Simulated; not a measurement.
Sb: the effect of functional

The system is Sb.

```xyz
1
Lattice="0.0000 2.3392 2.3392 2.3392 0.0000 2.3392 2.3392 2.3392 0.0000" Properties=species:S:1:pos:R:3 pbc="T T T"
Sb    0.0000    0.0000    0.0000
```

This isn't the form of Sb at room conditions, which is rhombohedral.

The cell isn't the ideal one: volume scaled by 0.96.

Alike in all runs:

```yaml
Program: an electronic-structure code
Task: single point
Potentials_or_basis: all-electron LAPW, scalar-relativistic
Cutoff: 162 eV (chosen from the basis error)
Basis_error_allowed: 0.001 eV/atom
k_mesh: 10 × 10 × 10
Occupations: fermi-dirac, width 0.05 eV
Spin: no spin polarisation
```

```tsv
functional	pressure (GPa)
LDA	0.3
PBEsol	1.4
r2SCAN	?
```

Question: What does the run with functional r2SCAN give?

Answer: Pressure 3.9 GPa.

Runs at the PBE level aren't shown here.

Wall times: PBEsol single point, 2.9 s; LDA single point, 3.6 s; r2SCAN single point, 4.4 s. They ran on one thread of Arm Neoverse V1. The times give a sense of scale, and aren't a controlled comparison. The hosts were shared with other jobs. The program was a development build.
